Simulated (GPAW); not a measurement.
# EuZn (Pm-3m) in GPAW: convergence with smearing width (eV)

Aim: find how far smearing width (eV) must go before the results for EuZn settle, at r2SCAN. This setting moves, with any that are tied to it; all else stays.

Program: GPAW 26.7.0. These are calculated values, not measurements. Logs are shortened: lines on timing, memory, paths and dates and some standing lists are left out, and cuts for length are marked. The log counts tension as positive stress, the text compression.

## Step 1: The structure

Symmetry: Pm-3m, No. 221, cubic system. Conventional cell: a = 3.808 Å, b = 3.808 Å, c = 3.808 Å, α = 90.00°, β = 90.00°, γ = 90.00°. Eu (site symmetry m-3m) is surrounded by 8 Zn at 3.30 Å. Zn (site symmetry m-3m) is surrounded by 8 Eu at 3.30 Å.

## Step 2: With smearing width (eV) 0.5

Contents of run.py:

```python
from ase.dft.bandgap import bandgap
from ase.io import read, write
from ase.units import GPa
from gpaw import GPAW, PW

atoms = read('EuZn.xyz')
atoms.set_initial_magnetic_moments([7.0, 0.0])

calc = GPAW(mode=PW(800),
            xc='MGGA_X_R2SCAN+MGGA_C_R2SCAN',
            kpts={'size': (5, 5, 5), 'gamma': True},
            occupations={'name': 'methfessel-paxton', 'width': 0.5},
            nbands=29,
            convergence={'density': 1e-05, 'energy': 1e-05},
            maxiter=100,
            txt='gpaw.txt')
atoms.calc = calc
energy = atoms.get_potential_energy()
forces = atoms.get_forces()
stress = atoms.get_stress()
calc.write('gs.gpw')
write('result.traj', atoms)
print(f'Energy: {energy:.6f} eV')
print('Forces (eV/A):')
print(forces.round(4))
print('Stress (GPa):', (stress / GPa).round(3))
print('Moments:', calc.get_magnetic_moments().round(3))
print('Fermi level:', round(calc.get_fermi_level(), 4), 'eV')
print(f'Gap: {bandgap(calc)[0]:.4f} eV, direct: {bandgap(calc, direct=True)[0]:.4f} eV')
```

Contents of EuZn.xyz:

```xyz
2
Lattice="3.8080000000 0.0000000000 0.0000000000 0.0000000000 3.8080000000 0.0000000000 0.0000000000 0.0000000000 3.8080000000" Properties=species:S:1:pos:R:3 pbc="T T T"
Eu     0.0000000000      0.0000000000      0.0000000000
Zn     1.9040000000      1.9040000000      1.9040000000
```

Potentials or basis: GPAW PAW data sets (gpaw-data 1.2.1), pw.

On the command line:

```bash
$ OMP_NUM_THREADS=1 python run.py
```

gpaw.txt:

```text
__  _  _
 | _ |_)|_||  |
 |__||  | ||/\| - 26.7.0

Input parameters:
  mode=PW(ecut=800.0),
  convergence={'density': 1e-05, 'energy': 1e-05},
  kpts=MonkhorstPack(size=(5, 5, 5), gamma=True),
  maxiter=100,
  nbands=29,
  occupations=Occupations(name='methfessel-paxton', width=0.5),
  xc=XC(name='MGGA_X_R2SCAN+MGGA_C_R2SCAN')

Diagonalizing LCAO Hamiltonian
Converting LCAO to pw mode
   .--------.
  /|        |
 * |        |
 | |   Zn   |
 | |        |
 | .--------.
 |/        /
 Eu-------*

Atoms  # Å, Bohr magnetons
|   | symbol |        x |        y |        z |    initial magnetic moments |
|---|--------|----------|----------|----------|-----------------------------|
| 0 |     Eu | 0.000000 | 0.000000 | 0.000000 | ( 0.0000,  0.0000,  7.0000) |
| 1 |     Zn | 1.904000 | 1.904000 | 1.904000 | ( 0.0000,  0.0000,  0.0000) |

Unit cell  # Å
| periodic |        x |        y |        z |  lengths |    angles |
|----------|----------|----------|----------|----------|-----------|
|      yes | 3.808000 | 0.000000 | 0.000000 | 3.808000 | 90.000000 |
|      yes | 0.000000 | 3.808000 | 0.000000 | 3.808000 | 90.000000 |
|      yes | 0.000000 | 0.000000 | 3.808000 | 3.808000 | 90.000000 |

Number of symmetries: 48
Symmetry operations  # r_c * U_cc + t_c -> r_c
|    | kind |            matrix            |
|----|------|------------------------------|
|  0 |  E   |  1, 0, 0,  0, 1, 0,  0, 0, 1 |
|  1 |  σ   |  1, 0, 0,  0, 1, 0,  0, 0,-1 |
|  2 |  σ   |  1, 0, 0,  0, 0, 1,  0, 1, 0 |
|  3 |  C4  |  1, 0, 0,  0, 0, 1,  0,-1, 0 |
|  4 |  C4  |  1, 0, 0,  0, 0,-1,  0, 1, 0 |
|  5 |  σ   |  1, 0, 0,  0, 0,-1,  0,-1, 0 |
|  6 |  σ   |  1, 0, 0,  0,-1, 0,  0, 0, 1 |
|  7 |  C2  |  1, 0, 0,  0,-1, 0,  0, 0,-1 |
|  8 |  σ   |  0, 1, 0,  1, 0, 0,  0, 0, 1 |
|  9 |  C2  |  0, 1, 0,  1, 0, 0,  0, 0,-1 |
| 10 |  C3  |  0, 1, 0,  0, 0, 1,  1, 0, 0 |
| 11 |  S6  |  0, 1, 0,  0, 0, 1, -1, 0, 0 |
[... 185 lines left out ...]
|iter:  13| |  -32.247939 | -6.29 | -3.74 |  +7.1535|
|iter:  14| |  -32.247907 | -6.70 | -3.90 |  +7.1556|
|iter:  15| |  -32.247953c| -7.50c| -4.12 |  +7.1569|
|iter:  16| |  -32.247975c| -8.61c| -4.73 |  +7.1570|
|iter:  17| |  -32.247991c| -7.72c| -5.10c|  +7.1569|

Converged in 17 steps
Energy contributions relative to reference atoms: (reference = -343942.138265)

Energy contributions:
  Kinetic:          18.548730
  Coulomb:         -13.827624
  Zero:             -0.470330
  External:          0.000000
  Xc:              -36.354373
  Entropy:          -0.288789
  Spinorbit:         0.000000
  ----------------------------
  Free energy:     -32.392386
  Extrapolated:    -32.247991

dipole moment: (-21.123553, -21.123553, -21.123553)  # |e|*Ang

Total magnetic moment: (0.000000, 0.000000, 7.156912)

Local magnetic moments
|        x |        y |        z |
|----------|----------|----------|
| 0.000000 | 0.000000 | 6.624457 |  # Eu   0
| 0.000000 | 0.000000 | 0.011201 |  # Zn   1

Fermi level: 6.604
Eigenvalues  # (at kpt = [0.000, 0.000, 0.000])
| band index |      eig [eV] | occ [0-1] |      eig [eV] | occ [0-1] |
|------------|---------------|-----------|---------------|-----------|
|          0 |       -36.428 |     1.000 |       -32.698 |     1.000 |
|        ... |               |           |               |           |
|          6 |        -0.557 |     1.000 |        -0.556 |     1.000 |
|          7 |        -0.557 |     1.000 |        -0.556 |     1.000 |
|          8 |        -0.557 |     1.000 |        -0.556 |     1.000 |
|          9 |        -0.193 |     1.000 |         0.276 |     1.000 |
|         10 |         5.834 |     0.985 |         8.022 |     0.000 |
|         11 |         5.834 |     0.985 |         8.022 |     0.000 |
|         12 |         5.834 |     0.985 |        10.717 |     0.000 |
|         13 |         5.844 |     0.984 |        10.717 |     0.000 |
|         14 |         5.844 |     0.984 |        10.717 |     0.000 |
|         15 |         5.844 |     0.984 |        12.064 |     0.000 |
|         16 |         5.914 |     0.974 |        12.064 |     0.000 |
|         17 |         6.945 |     0.168 |        12.064 |     0.000 |
|         18 |         6.945 |     0.168 |        12.284 |     0.000 |
|         19 |        11.086 |     0.000 |        12.810 |     0.000 |
|         20 |        11.086 |     0.000 |        12.810 |     0.000 |
|        ... |               |           |               |           |
|         28 |        20.700 |     0.000 |        21.738 |     0.000 |

No gap
No difference between direct/indirect transitions

Forces  # eV/Ang
|       x |       y |       z |
|---------|---------|---------|
| 0.00000 | 0.00000 | 0.00000 |  # Eu   0
| 0.00000 | 0.00000 | 0.00000 |  # Zn   1

Stress tensor  # eV/Ang^3
|         x |         y |        z |
|-----------|-----------|----------|
|  0.011951 | -0.000000 | 0.000000 |
| -0.000000 |  0.011951 | 0.000000 |
|  0.000000 |  0.000000 | 0.011951 |

# Writing to gs.gpw (mode='')
```

Wall time 2.1 min (1 thread of Arm Neoverse V1, shared host); peak memory 1.1 GiB.

Results:

```
Free energy            : -32.3924 eV
Pressure               : -1.9 GPa
Band gap on the k mesh : none (metal or under the smearing width)
Net moment             : 7.16 μB per cell
Site moments           : Eu +6.62; Zn +0.01 μB
```

## Step 3: With smearing width (eV) 0.3

Changes to run.py since step 2:

```diff
@@ -11,3 +11,3 @@
             kpts={'size': (5, 5, 5), 'gamma': True},
-            occupations={'name': 'methfessel-paxton', 'width': 0.5},
+            occupations={'name': 'methfessel-paxton', 'width': 0.3},
             nbands=29,
```

EuZn.xyz is that of step 2.

Potentials or basis: GPAW PAW data sets (gpaw-data 1.2.1), pw.

On the command line:

```bash
$ OMP_NUM_THREADS=1 python run.py
```

Run time: 2 min. Hardware: 1 thread of Arm Neoverse V1, shared host; peak memory 1.1 GiB.

Results:

* Free energy: -32.3026 eV
* Pressure: -1.9 GPa
* Band gap on the k mesh: none (metal or under the smearing width)
* Net moment: 7.08 μB per cell
* Site moments: Eu +6.64; Zn -0.00 μB

## Step 4: With smearing width (eV) 0.2

Changes to run.py since step 3:

```diff
@@ -11,3 +11,3 @@
             kpts={'size': (5, 5, 5), 'gamma': True},
-            occupations={'name': 'methfessel-paxton', 'width': 0.3},
+            occupations={'name': 'methfessel-paxton', 'width': 0.2},
             nbands=29,
```

EuZn.xyz is that of step 3.

On the command line:

```bash
$ OMP_NUM_THREADS=1 python run.py
```

Run time: 2 min. Hardware: 1 thread of Arm Neoverse V1, shared host; peak memory 1.1 GiB.

Results (log left out):

```yaml
Free_energy: -32.2791 eV
Pressure: -1.9 GPa
Band_gap_on_the_k_mesh: none (metal or under the smearing width)
Net_moment: 7.03 μB per cell
Site_moments: Eu +6.64; Zn -0.01 μB
```

## Step 5: With smearing width (eV) 0.15

Changes to run.py since step 4:

```diff
@@ -11,3 +11,3 @@
             kpts={'size': (5, 5, 5), 'gamma': True},
-            occupations={'name': 'methfessel-paxton', 'width': 0.2},
+            occupations={'name': 'methfessel-paxton', 'width': 0.15},
             nbands=29,
```

EuZn.xyz is that of step 4.

On the command line:

```bash
$ OMP_NUM_THREADS=1 python run.py
```

It took 2.1 min on 1 thread of Arm Neoverse V1, shared host; peak memory 1.1 GiB.

The run converged. Its results:

- Free energy: -32.2719 eV
- Pressure: -1.9 GPa
- Band gap on the k mesh: none (metal or under the smearing width)
- Net moment: 7.02 μB per cell
- Site moments: Eu +6.64; Zn -0.01 μB

## Step 6: With smearing width (eV) 0.1

Changes to run.py since step 5:

```diff
@@ -11,3 +11,3 @@
             kpts={'size': (5, 5, 5), 'gamma': True},
-            occupations={'name': 'methfessel-paxton', 'width': 0.15},
+            occupations={'name': 'methfessel-paxton', 'width': 0.1},
             nbands=29,
```

EuZn.xyz is that of step 5.

Potentials or basis: GPAW PAW data sets (gpaw-data 1.2.1), pw.

On the command line:

```bash
$ OMP_NUM_THREADS=1 python run.py
```

It took 2.2 min on 1 thread of Arm Neoverse V1, shared host; peak memory 1.1 GiB.

Results (log left out):

* Free energy: -32.2663 eV
* Pressure: -1.9 GPa
* Band gap on the k mesh: none (metal or under the smearing width)
* Net moment: 7.01 μB per cell
* Site moments: Eu +6.64; Zn -0.01 μB

## Step 7: With smearing width (eV) 0.05

Changes to run.py since step 6:

```diff
@@ -11,3 +11,3 @@
             kpts={'size': (5, 5, 5), 'gamma': True},
-            occupations={'name': 'methfessel-paxton', 'width': 0.1},
+            occupations={'name': 'methfessel-paxton', 'width': 0.05},
             nbands=29,
```

EuZn.xyz is that of step 6.

On the command line:

```bash
$ OMP_NUM_THREADS=1 python run.py
```

Run time: 2.4 min. Hardware: 1 thread of Arm Neoverse V1, shared host; peak memory 1.1 GiB.

The run converged. Its results:

* Free energy: -32.2619 eV
* Pressure: -2.0 GPa
* Band gap on the k mesh: none (metal or under the smearing width)
* Net moment: 6.97 μB per cell
* Site moments: Eu +6.64; Zn -0.02 μB

## Step 8: With smearing width (eV) 0.025

Changes to run.py since step 7:

```diff
@@ -11,3 +11,3 @@
             kpts={'size': (5, 5, 5), 'gamma': True},
-            occupations={'name': 'methfessel-paxton', 'width': 0.05},
+            occupations={'name': 'methfessel-paxton', 'width': 0.025},
             nbands=29,
```

EuZn.xyz is that of step 7.

On the command line:

```bash
$ OMP_NUM_THREADS=1 python run.py
```

Run time: 3.5 min. Hardware: 1 thread of Arm Neoverse V1, shared host; peak memory 1.1 GiB.

Results (log left out):

```yaml
Free_energy: -32.2601 eV
Pressure: -2.0 GPa
Band_gap_on_the_k_mesh: none (metal or under the smearing width)
Net_moment: 6.93 μB per cell
Site_moments: Eu +6.63; Zn -0.02 μB
```

## Step 9: With smearing width (eV) 0.01

Changes to run.py since step 8:

```diff
@@ -11,3 +11,3 @@
             kpts={'size': (5, 5, 5), 'gamma': True},
-            occupations={'name': 'methfessel-paxton', 'width': 0.025},
+            occupations={'name': 'methfessel-paxton', 'width': 0.01},
             nbands=29,
```

EuZn.xyz is that of step 8.

Potentials or basis: GPAW PAW data sets (gpaw-data 1.2.1), pw.

On the command line:

```bash
$ OMP_NUM_THREADS=1 python run.py
```

It took 6.3 min on 1 thread of Arm Neoverse V1, shared host; peak memory 1.1 GiB.

The run converged. Its results:

| Item | Value |
| --- | --- |
| Free energy | -32.2593 eV |
| Pressure | -2.0 GPa |
| Band gap on the k mesh | none (metal or under the smearing width) |
| Net moment | 6.92 μB per cell |
| Site moments | Eu +6.63; Zn -0.02 μB |

## Step 10: Summary

| smearing width (eV) | energy less the tightest run, at zero smearing (meV/atom) | pressure (GPa) | largest site moment (μB) | SCF cycles | CPU time (s) | peak memory (GiB) |
| --- | --- | --- | --- | --- | --- | --- |
| 0.5 | 5.54 | -1.91 | 6.62 | 17 | 130 | 1.1 |
| 0.3 | 1.33 | -1.92 | 6.64 | 17 | 120 | 1.1 |
| 0.2 | -1.57 | -1.95 | 6.64 | 17 | 120 | 1.1 |
| 0.15 | -1.74 | -1.95 | 6.64 | 18 | 120 | 1.1 |
| 0.1 | -1.11 | -1.94 | 6.64 | 18 | 130 | 1.1 |
| 0.05 | -0.44 | -1.96 | 6.64 | 20 | 140 | 1.1 |
| 0.025 | -0.18 | -1.99 | 6.63 | 30 | 210 | 1.1 |
| 0.01 | 0.00 | -2.00 | 6.63 | 54 | 380 | 1.1 |

Against the tightest run, the energy stays within 1 meV/atom from 0.05 on; the pressure stays within 0.1 GPa from 0.5 on; the largest site moment stays within 0.02 μB from 0.5 on. Narrower smearing needs a denser k mesh, so at a fixed mesh the narrowest width isn't the most accurate. The tightest run that finished is the yardstick and may itself not be fully converged.

Caveats: one-centre terms of the f shell are cut off; the PAW data sets were made with another functional, which shifts forces and pressure a little; spin-orbit coupling is left out, which moves the levels of the heavy elements; without U or exact exchange the f levels are misplaced, which can shift volumes.
